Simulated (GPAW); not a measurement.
Here is a GPAW 26.7.0 calculation.

File run.py:

```python
from ase.dft.bandgap import bandgap
from ase.io import read, write
from ase.units import GPa
from gpaw import GPAW, PW

atoms = read('TiSe.xyz')

calc = GPAW(mode=PW(600),
            xc='RPBE',
            kpts={'size': (9, 9, 5), 'gamma': True},
            occupations={'name': 'methfessel-paxton', 'order': 0, 'width': 0.05},
            nbands=34,
            convergence={'density': 1e-05, 'energy': 1e-05},
            maxiter=150,
            txt='gpaw.txt')
atoms.calc = calc
energy = atoms.get_potential_energy()
forces = atoms.get_forces()
stress = atoms.get_stress()
calc.write('gs.gpw')
write('result.traj', atoms)
print(f'Energy: {energy:.6f} eV')
print('Forces (eV/A):')
print(forces.round(4))
print('Stress (GPa):', (stress / GPa).round(3))
print('Fermi level:', round(calc.get_fermi_level(), 4), 'eV')
print(f'Gap: {bandgap(calc)[0]:.4f} eV, direct: {bandgap(calc, direct=True)[0]:.4f} eV')

path = atoms.cell.bandpath('GMKGALHA,LM,KH', npoints=100, eps=1e-4)
bs_calc = calc.fixed_density(kpts=path, symmetry='off', nbands=51,
                             convergence={'bands': 'CBM+6.0', 'eigenstates': 1e-6}, txt='bands.txt')
bs = bs_calc.band_structure()
bs.write('bs.json')
print(f'Gap on the path: {bandgap(bs_calc)[0]:.4f} eV')
```

File TiSe.xyz:

```xyz
4
Lattice="3.7287271200 0.0000000000 0.0000000000 -1.8643635600 3.2291724097 0.0000000000 0.0000000000 0.0000000000 6.5166290200" Properties=species:S:1:pos:R:3 pbc="T T T"
Se     1.8643635602      1.0763908031      4.8874717650
Se    -0.0000000002      2.1527816066      1.6291572550
Ti     0.0000000000      0.0000000000      3.2583145100
Ti     0.0000000000      0.0000000000      0.0000000000
```

Potentials or basis: the program's PAW data sets (release 1.2.1) made for this functional, pw.

The run is started by

```bash
$ OMP_NUM_THREADS=1 python run.py
```

Q: Predict the pressure.

A: -6.6 GPa.

Q: Estimate the band gap along the path.

A: None (metal or under the smearing width).

Stress tensor (GPa, compression positive):
```
-8.25  0.00  0.00
 0.00 -8.25  0.00
 0.00  0.00 -3.33
```

The RPBE band structure behind this (4 atoms in its input) took 3.4 min of wall time on one thread of Arm Neoverse V2. The host was shared with other jobs.
